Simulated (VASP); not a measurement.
# SiO₂, relaxation of the atoms: which settings are enough?

SiO₂, P1 (no. 1), 6 atoms in the cell. PBEsol; PAW potentials Si, O (PBE set). VASP 6.6.1.

Wanted: energy within 2 meV/atom; shortest distances from each atom, periodic images included within 0.005 Å.

What the run is for: geometry; Accuracy asked: standard.

POSCAR:
```
SiO2
1.0
   -2.4772904627      2.4772904627      3.6556712422
    2.4772904627     -2.4772904627      3.6556712422
    2.4772904627      2.4772904627     -3.6556712422
Si O
2 4
Direct
    0.7605050000      0.2685900000      0.5262560000
    0.0071020000      0.0014070000      0.0089130000
    0.8493350000      0.0317630000      0.6506730000
    0.7989940000      0.1241890000      0.1157540000
    0.9406280000      0.5982540000      0.8089660000
    0.3285150000      0.2023550000      0.3265370000
```

The series start from Plane-wave cutoff (eV): 520; k-point mesh: 4 × 4 × 4; Ionic threshold (EDIFFG): -0.01; Electronic threshold (eV): 1e-6; Precision mode (PREC): Accurate; Relaxation algorithm: IBRION=2; Electronic steps between moves: NELMIN=4 ALGO=Normal. Each series keeps the choices made before it, and each single choice may use up half of a tolerance.

## Plane-wave cutoff (eV)

| Plane-wave cutoff (eV) | Energy less reference (meV/atom) | Shortest distances from each atom, periodic images included, largest deviation (Å) | Time (s) |
|---|---|---|---|
| 360 | -24.1 | 0.0005 | 76 |
| 400 | -9.9 | 0.0003 | 112 |
| 460 | 1.3 | 0.0003 | 148 |
| 520 | 3.6 | 0.0004 | 182 |
| 640 (reference) | 0.0 | 0.0000 | 229 |

## k-point mesh

| k-point mesh | Energy less reference (meV/atom) | Shortest distances from each atom, periodic images included, largest deviation (Å) | Time (s) |
|---|---|---|---|
| 2 × 2 × 2 | 2.9 | 0.0011 | 63 |
| 3 × 3 × 3 | 0.0 | 0.0002 | 174 |
| 4 × 4 × 4 | 0.0 | 0.0002 | 229 |
| 5 × 5 × 5 | 0.0 | 0.0000 | 331 |
| 6 × 6 × 6 (reference) | 0.0 | 0.0000 | 599 |

## Ionic threshold (EDIFFG)

| Ionic threshold (EDIFFG) | Energy less reference (meV/atom) | Shortest distances from each atom, periodic images included, largest deviation (Å) | Time (s) |
|---|---|---|---|
| -0.1 | 0.1 | 0.0068 | 109 |
| -0.05 | 0.1 | 0.0052 | 118 |
| -0.02 | 0.1 | 0.0050 | 125 |
| -0.01 | 0.0 | 0.0003 | 174 |
| -0.005 | 0.0 | 0.0002 | 167 |
| -0.002 (reference) | 0.0 | 0.0000 | 145 |

## Electronic threshold (eV)

| Electronic threshold (eV) | Energy less reference (meV/atom) | Shortest distances from each atom, periodic images included, largest deviation (Å) | Time (s) |
|---|---|---|---|
| 0.0001 | 0.0 | 0.0006 | 126 |
| 1e-5 | 0.0 | 0.0004 | 120 |
| 1e-6 | 0.0 | 0.0003 | 174 |
| 1e-7 (reference) | 0.0 | 0.0000 | 140 |

## Precision mode (PREC)

| Precision mode (PREC) | Energy less reference (meV/atom) | Shortest distances from each atom, periodic images included, largest deviation (Å) | Time (s) |
|---|---|---|---|
| Normal | 0.0 | 0.0002 | 46 |
| Accurate (reference) | 0.0 | 0.0000 | 126 |

## Relaxation algorithm

| Relaxation algorithm | Energy less reference (meV/atom) | Shortest distances from each atom, periodic images included, largest deviation (Å) | Time (s) |
|---|---|---|---|
| IBRION=2 | 0.0 | 0.0000 | 46 |
| IBRION=2 POTIM=0.2 | 0.0 | 0.0008 | 49 |
| IBRION=2 POTIM=0.8 | no result | no result | 226 |
| IBRION=1 | 252.1 | 0.2757 | 87 |
| IBRION=1 POTIM=0.2 | 0.0 | 0.0013 | 28 |
| IBRION=1 POTIM=0.3 NFREE=10 | 0.0 | 0.0010 | 30 |
| IBRION=3 POTIM=0.2 SMASS=0.4 | crashed | crashed | 23 |
| IBRION=3 POTIM=0.3 | crashed | crashed | 24 |

VASP's message at the runs that stop: internal error in: us.F  at line: 1398 internal ERROR SETYLM_AUG: -15 -14 16384 4064 -16 0 -15 If you are not a developer, you should not encounter this problem. Please submit a bug report.

VASP's message at the runs that stop: internal error in: us.F  at line: 1398 internal ERROR SETYLM_AUG: -52 -32 63 63 -53 1 -33 If you are not a developer, you should not encounter this problem. Please submit a bug report.

## Electronic steps between moves

| Electronic steps between moves | Energy less reference (meV/atom) | Shortest distances from each atom, periodic images included, largest deviation (Å) | Time (s) |
|---|---|---|---|
| NELMIN=4 ALGO=Normal | 0.0 | 0.0000 | 28 |
| ALGO=Normal | 0.0 | 0.0015 | 31 |
| NELMIN=4 MAXMIX=40 ALGO=Normal | 0.0 | 0.0009 | 30 |
| NELMIN=4 ALGO=Fast | 0.0 | 0.0022 | 39 |
| NELMIN=4 MAXMIX=40 ALGO=Fast | 0.0 | 0.0004 | 32 |

## Question

The rows run from the loosest to the tightest (no order: relaxation algorithm, electronic steps between moves). For each series: choose the loosest value from which every tighter one stays within half of the tolerance; where there is no order, keep the first row unless others stay within half of the tolerance and take at least 30 % less time, and then take the fastest.

## Answer

- Plane-wave cutoff (eV): 640, the tightest run, since the next looser one is off by more than half of the tolerance (convergence isn't shown beyond it)
- k-point mesh: 3 × 3 × 3
- Ionic threshold (EDIFFG): -0.01
- Electronic threshold (eV): 0.0001
- Precision mode (PREC): Normal
- Relaxation algorithm: IBRION=1 POTIM=0.2
- Electronic steps between moves: NELMIN=4 ALGO=Normal

## All choices together

| Input | Energy less reference (meV/atom) | Shortest distances from each atom, periodic images included, largest deviation (Å) | Time (s) |
|---|---|---|---|
| the program's defaults (naive) | -8.6 | 0.0069 | 34 |
| chosen settings | 0.0 | 0.0019 | 28 |
| reference settings throughout | 0.0 | 0.0000 | 662 |

The chosen settings stay within the tolerance of the reference run, but the reference itself isn't shown to be converged in: Plane-wave cutoff (eV).

## The input

INCAR:
```
SYSTEM = SiO2
GGA = PS ; ISMEAR = 0
SIGMA = 0.03 ; LWAVE = .False.
LCHARG = .False. ; ISIF = 2
NSW = 120 ; PREC = Normal
LASPH = .True. ; LREAL = .False.
ALGO = Normal ; EDIFF = 1E-4
NELM = 120 ; GGA_COMPAT = .False.
IBRION = 1 ; EDIFFG = -0.01
NELMIN = 4 ; ENCUT = 640
EFERMI = MIDGAP ; KPAR = 8
POTIM = 0.2
```

KPOINTS:
```
Automatic mesh
0
Gamma
  3 3 3
  0 0 0
```

Commands:
```
cat potpaw_PBE.64/Si/POTCAR potpaw_PBE.64/O/POTCAR > POTCAR
mpirun -np 8 vasp_std > vasp.out
```

The chosen input took VASP 6.6.1 28 s on 8 cores (Intel Xeon 6975P-C (Granite Rapids)), a shared host.

## An input that fails: too few ionic steps

It ends without the result that was asked for.

Changes against the starting input:
```
- NSW = 120
- NELM = 120
+ NSW = 2
+ NELM = 87
```
